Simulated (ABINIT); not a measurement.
The system is LaP.

```
CELL_PARAMETERS angstrom
0.00000 3.01250 3.01250
3.01250 0.00000 3.01250
3.01250 3.01250 0.00000
ATOMIC_POSITIONS crystal
La 0.00000 0.00000 0.00000
P 0.50000 0.50000 0.50000
```

```yaml
Program: ABINIT 10.8.3 (patched build)
Task: single point
Functional: PBE
Potentials_or_basis: JTH PAW PBE v2.0
Cutoff: 544 eV
k_mesh: 8 × 8 × 8
Occupations: fermi-dirac, width 0.05 eV
Spin: no spin polarisation
```

On this cell: pressure 1.2 GPa; largest force zero by symmetry; band gap on the k mesh none (metal or under the smearing width).

The same run follows on a disturbed copy (atoms moved at random, drawn with an rms of 0.05 Å):

```
CELL_PARAMETERS angstrom
0.00000 3.01250 3.01250
3.01250 0.00000 3.01250
3.01250 3.01250 0.00000
ATOMIC_POSITIONS crystal
La 0.01133 0.99369 0.99740
P 0.48701 0.49990 0.50433
```

**Question.** What changes?

**Answer.** The energy (extrapolated to zero smearing) moves by +4.1 meV/atom; pressure 1.3 GPa; largest force 0.210 eV/Å; band gap on the k mesh 0.04 eV, indirect (least direct gap 0.23 eV).

Forces on the atoms (eV/Å):
```
La   0.096 -0.129 -0.135
P   -0.096  0.129  0.135
```

Stress tensor (GPa, compression positive):
```
 1.19  0.05  0.06
 0.05  1.29 -0.07
 0.06 -0.07  1.31
```

Caveats: spin-orbit coupling is left out, which moves the levels of the heavy elements (some runs).

A k mesh can miss the band edges.

Cost: of two timed runs behind this (PBE single point; inputs of 2 atoms), the shorter took 29 s of wall time and the longer 3.9 min, on one thread of Arm Neoverse V1. Launch command: `abinit run.abi > log 2>&1`. The hosts were shared with other jobs.
